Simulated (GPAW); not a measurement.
# SmAs (Fm-3m) in GPAW: single point with PBE

Aim: the single point of SmAs with PBE.

Everything below comes from runs of GPAW 26.7.0. Logs are shortened: lines on timing, memory, paths and dates and some standing lists are left out, and cuts for length are marked. The log counts tension as positive stress, the text compression.

## Step 1: The undisturbed crystal

Symmetry: Fm-3m, No. 225, cubic system. Conventional cell: a = 5.921 Å, b = 5.921 Å, c = 5.921 Å, α = 90.00°, β = 90.00°, γ = 90.00°. Sm (site symmetry m-3m) is surrounded by 6 As at 2.96 Å. As (site symmetry m-3m) has 6 Sm at 2.96 Å as nearest neighbours.

## Step 2: Single point, PBE, collinear spin, ferromagnetic start (atoms moved at random, drawn with an rms of 0.05 Å)

run.py reads:

```python
from ase import Atoms
from ase.dft.bandgap import bandgap
from ase.io import write
from ase.units import GPa
from gpaw import GPAW, PW

atoms = Atoms(['Sm', 'As'],
              cell=[[0.0, 2.9605, 2.9605],
                    [2.9605, 0.0, 2.9605],
                    [2.9605, 2.9605, 0.0]],
              scaled_positions=[[0.023035, -0.008273, -0.003538],
                                [0.498071, 0.5009, 0.492072]],
              pbc=True)
atoms.set_initial_magnetic_moments([5.0, 0.0])

calc = GPAW(mode=PW(800),
            xc='PBE',
            kpts={'size': (8, 8, 8), 'gamma': True},
            occupations={'name': 'fermi-dirac', 'width': 0.05},
            nbands=24,
            convergence={'density': 1e-05, 'energy': 1e-05},
            maxiter=150,
            txt='gpaw.txt')
atoms.calc = calc
energy = atoms.get_potential_energy()
forces = atoms.get_forces()
stress = atoms.get_stress()
calc.write('gs.gpw')
write('result.traj', atoms)
print(f'Energy: {energy:.6f} eV')
print('Forces (eV/A):')
print(forces.round(4))
print('Stress (GPa):', (stress / GPa).round(3))
print('Moments:', calc.get_magnetic_moments().round(3))
print('Fermi level:', round(calc.get_fermi_level(), 4), 'eV')
print(f'Gap: {bandgap(calc)[0]:.4f} eV, direct: {bandgap(calc, direct=True)[0]:.4f} eV')
```

Potentials or basis: GPAW PAW data sets (gpaw-data 1.2.1), pw.

Run with:

```
$ OMP_NUM_THREADS=1 python run.py
```

gpaw.txt:

```text
__  _  _
 | _ |_)|_||  |
 |__||  | ||/\| - 26.7.0

Input parameters:
  mode=PW(ecut=800.0),
  convergence={'density': 1e-05, 'energy': 1e-05},
  kpts=MonkhorstPack(size=(8, 8, 8), gamma=True),
  maxiter=150,
  nbands=24,
  occupations=Occupations(name='fermi-dirac', width=0.05),
  xc=XC(name='PBE')

Diagonalizing LCAO Hamiltonian
Converting LCAO to pw mode

                As

       Sm

Atoms  # Å, Bohr magnetons
|   | symbol |         x |        y |        z |    initial magnetic moments |
|---|--------|-----------|----------|----------|-----------------------------|
| 0 |     Sm | -0.034966 | 0.057721 | 0.043703 | ( 0.0000,  0.0000,  5.0000) |
| 1 |     As |  2.939694 | 2.931318 | 2.957454 | ( 0.0000,  0.0000,  0.0000) |

Unit cell  # Å
| periodic |        x |        y |        z |  lengths |    angles |
|----------|----------|----------|----------|----------|-----------|
|      yes | 0.000000 | 2.960500 | 2.960500 | 4.186779 | 60.000000 |
|      yes | 2.960500 | 0.000000 | 2.960500 | 4.186779 | 60.000000 |
|      yes | 2.960500 | 2.960500 | 0.000000 | 4.186779 | 60.000000 |

Number of symmetries: 1
Symmetry operations  # r_c * U_cc + t_c -> r_c
|   | kind |            matrix            |
|---|------|------------------------------|
| 0 |  E   |  1, 0, 0,  0, 1, 0,  0, 0, 1 |

BZ-sampling:
  Number of BZ points: 512
  Number of IBZ points: 260

  Monkhorst-Pack size: [8, 8, 8]
  Monkhorst-Pack shift: [0.0625, 0.0625, 0.0625]

K-points  # in reciprocal-cell coordinates
|     |                                coordinates |     weight |
|-----|--------------------------------------------|------------|
|   0 | (  0.00000000,   0.00000000,   0.00000000) | 0.00195312 |
|   1 | (  0.00000000,   0.00000000,   0.12500000) | 0.00390625 |
|   2 | (  0.00000000,   0.00000000,   0.25000000) | 0.00390625 |
|   3 | (  0.00000000,   0.00000000,   0.37500000) | 0.00390625 |
|   4 | (  0.00000000,   0.00000000,   0.50000000) | 0.00195312 |
|   5 | (  0.00000000,   0.12500000,  -0.37500000) | 0.00390625 |
|   6 | (  0.00000000,   0.12500000,  -0.25000000) | 0.00390625 |
|   7 | (  0.00000000,   0.12500000,  -0.12500000) | 0.00390625 |
|   8 | (  0.00000000,   0.12500000,   0.00000000) | 0.00390625 |
|   9 | (  0.00000000,   0.12500000,   0.12500000) | 0.00390625 |
| ... |                                            |            |
| 259 | (  0.50000000,   0.50000000,   0.50000000) | 0.00195312 |

Plane wave coefficients: 2698
Cutoff: 800.0 eV

Spin-components: 2 (collinear spins)
Bands:           24
Projectors:      13
Spin-degeneracy: 1
Datatype:        complex128

Density:
  Valence electrons: 21.0
  Components: 2
  Grid points: [28 28 28]
  Charge: 0.0  # |e|

Potential:
  Grid points: [28 28 28]

species:
  Sm:
    name:    Samarium
    Z:       62.0
    valence: 16
    core:    46
    charge:  0.0  # [|e|]
    compensation charges:
      type: gauss
      rc: 0.35  # [Å]
      lmax: 2
    cutoffs:
      filter: 1.17  # [Å]
      core: 1.94  # [Å]
    projectors
    | kind |    occ | energy [eV] | rcut [Å] |
    |------|--------|-------------|----------|
    |   5s |  2.000 |     -43.270 |    1.164 |
    |   6s |  2.000 |      -3.583 |    1.164 |
    |   5p |  6.000 |     -23.232 |    1.164 |
    |   6p |  0.000 |      -1.208 |    1.164 |
    |   5d |  0.000 |      -1.682 |    1.164 |
    |   4f |  6.000 |      -2.465 |    1.164 |
    |    d |        |      25.529 |    1.164 |
    |    f |        |      24.746 |    1.164 |

    Using partial waves for Sm as LCAO basis

  As:
    name:    Arsenic
    Z:       33.0
    valence: 5
    core:    28
    charge:  0.0  # [|e|]
    compensation charges:
      type: gauss
      rc: 0.33  # [Å]
      lmax: 2
    cutoffs:
      filter: 1.87  # [Å]
      core: 2.96  # [Å]
    projectors
    | kind |    occ | energy [eV] | rcut [Å] |
    |------|--------|-------------|----------|
    |   4s |  2.000 |     -14.487 |    1.058 |
    |   4p |  3.000 |      -5.196 |    1.058 |
    |    s |        |      12.725 |    1.058 |
    |    p |        |      22.016 |    1.058 |
    |    d |        |       0.000 |    1.058 |

    Using partial waves for As as LCAO basis

Reference energy: -345240.743317  # eV

eigensolver:
  PPCG
  Converge bands: occupied
  niter=2

density mixing:
  MSR1-Mixer
  Pratt-step length: 0.05
  Maximum mixing coefficient: 0.75
  Old densities: 10
  SVD Regularization: 0.005
  Good broyden scale: 1.0
  Trust region scale: 1.0
  Backstep threshold: 4.0
  History deletion threshold: 6.0
  Fourier metric: weight=20.0, sigma=0.015

occupation numbers:
  Fermi-Dirac:
    width: 0.0500  # eV

poisson solver:
  ecut: 6400.0  # eV

xc functional:
  name: PBE with 2 nearest neighbor stencil

convergence criteria:
- Maximum integral of absolute [dens]ity change: 1e-05 electrons / valence electron
- Maximum [total energy] change in last 3 cyles: 1e-05 eV / valence electron
- Maximum integral of absolute [eigenst]ate change: 4e-08 eV^2 / valence electron
maximum number of iterations: 150

SCF iterations
|iter     | |      energy | eigst |  dens |  magmom |
|---------|-|-------------|-------|-------|---------|
|iter:   1| |  -20.555618 | -0.18 |       |  +5.0084|
|iter:   2| |  -15.884266 | -0.99 | -0.46 |  +4.9256|
|iter:   3| |  -15.000898 | -1.50 | -0.97 |  +4.9301|
|iter:   4| |  -15.992916 | -1.29 | -1.08 |  +4.9532|
|iter:   5| |  -14.962704 | -1.51 | -0.66 |  +5.0714|
|iter:   6| |  -14.988921 | -2.37 | -1.19 |  +5.2270|
|iter:   7| |  -14.985345 | -3.40 | -1.32 |  +5.3344|
|iter:   8| |  -14.988050 | -3.91 | -1.86 |  +5.3202|
|iter:   9| |  -14.986590 | -4.17 | -1.74 |  +5.2736|
|iter:  10| |  -14.987331 | -4.25 | -1.96 |  +5.2254|
|iter:  11| |  -14.986484 | -5.36 | -2.34 |  +5.2299|
|iter:  12| |  -14.986548 | -6.32 | -2.70 |  +5.2209|
|iter:  13| |  -14.986721 | -6.10 | -2.83 |  +5.2052|
|iter:  14| |  -14.986726c| -7.19 | -3.38 |  +5.2041|
|iter:  15| |  -14.986737c| -7.85c| -3.60 |  +5.2027|
|iter:  16| |  -14.986746c| -7.80c| -3.96 |  +5.2010|
|iter:  17| |  -14.986746c| -7.65c| -4.24 |  +5.2008|
|iter:  18| |  -14.986748c| -8.20c| -4.62 |  +5.2006|
|iter:  19| |  -14.986748c| -8.73c| -4.89 |  +5.2005|
|iter:  20| |  -14.986748c| -8.98c| -5.41c|  +5.2005|

Converged in 20 steps
Energy contributions relative to reference atoms: (reference = -345240.743317)

Energy contributions:
  Kinetic:         -11.400035
  Coulomb:           8.162155
  Zero:              1.023861
  External:          0.000000
  Xc:              -12.717037
  Entropy:          -0.111383
  Spinorbit:         0.000000
  ----------------------------
  Free energy:     -15.042439
  Extrapolated:    -14.986748

dipole moment: (33.394488, 1.450200, 1.108977)  # |e|*Ang

Total magnetic moment: (0.000000, 0.000000, 5.200500)

Local magnetic moments
|        x |        y |         z |
|----------|----------|-----------|
| 0.000000 | 0.000000 |  5.240444 |  # Sm   0
| 0.000000 | 0.000000 | -0.118320 |  # As   1

Fermi level: 7.428
Eigenvalues  # (at kpt = [0.000, 0.000, 0.000])
| band index |      eig [eV] | occ [0-1] |      eig [eV] | occ [0-1] |
|------------|---------------|-----------|---------------|-----------|
|          0 |       -31.924 |     1.000 |       -29.465 |     1.000 |
|          1 |       -11.297 |     1.000 |        -9.489 |     1.000 |
|          2 |       -11.292 |     1.000 |        -9.483 |     1.000 |
|          3 |       -11.291 |     1.000 |        -9.481 |     1.000 |
|          4 |        -2.628 |     1.000 |        -2.727 |     1.000 |
|          5 |         6.804 |     1.000 |         7.985 |     0.000 |
|          6 |         6.806 |     1.000 |         7.990 |     0.000 |
|          7 |         6.807 |     1.000 |         7.998 |     0.000 |
|          8 |         7.218 |     0.985 |        10.156 |     0.000 |
|          9 |         7.370 |     0.760 |        10.184 |     0.000 |
|         10 |         7.370 |     0.759 |        10.196 |     0.000 |
|         11 |         7.371 |     0.757 |        10.893 |     0.000 |
|         12 |         9.048 |     0.000 |        11.113 |     0.000 |
|         13 |         9.071 |     0.000 |        11.125 |     0.000 |
|         14 |         9.131 |     0.000 |        11.202 |     0.000 |
|         15 |         9.672 |     0.000 |        11.203 |     0.000 |
|        ... |               |           |               |           |
|         23 |        22.663 |     0.000 |        23.256 |     0.000 |

No gap
No difference between direct/indirect transitions

Forces  # eV/Ang
|        x |        y |        z |
|----------|----------|----------|
|  0.06482 | -0.40663 | -0.21537 |  # Sm   0
| -0.06481 |  0.40657 |  0.21534 |  # As   1

Stress tensor  # eV/Ang^3
|         x |         y |         z |
|-----------|-----------|-----------|
| -0.021749 | -0.000192 | -0.000095 |
| -0.000192 | -0.025575 |  0.000651 |
| -0.000095 |  0.000651 | -0.022749 |

# Writing to gs.gpw (mode='')
```

Run time: 22 min. Hardware: 1 thread of Arm Neoverse V1, shared host; peak memory 0.95 GiB.

Results:

```
Free energy            : -15.0424 eV
Pressure               : 3.7 GPa
Largest force          : 0.465 eV/Å
Band gap on the k mesh : none (metal or under the smearing width)
Net moment             : 5.20 μB per cell
Site moments           : Sm +5.24; As -0.12 μB
```

Forces on the atoms (eV/Å):
```
Sm   0.065 -0.407 -0.215
As  -0.065  0.407  0.215
```

Caveat: one-centre terms of the f shell are cut off; the magnetic or orbital state may not be the lowest; spin-orbit coupling is left out, which moves the levels of the heavy elements; without U or exact exchange the f levels are misplaced, which can close gaps and shift moments and volumes. The state reached can hang on the start; a lower one may exist.
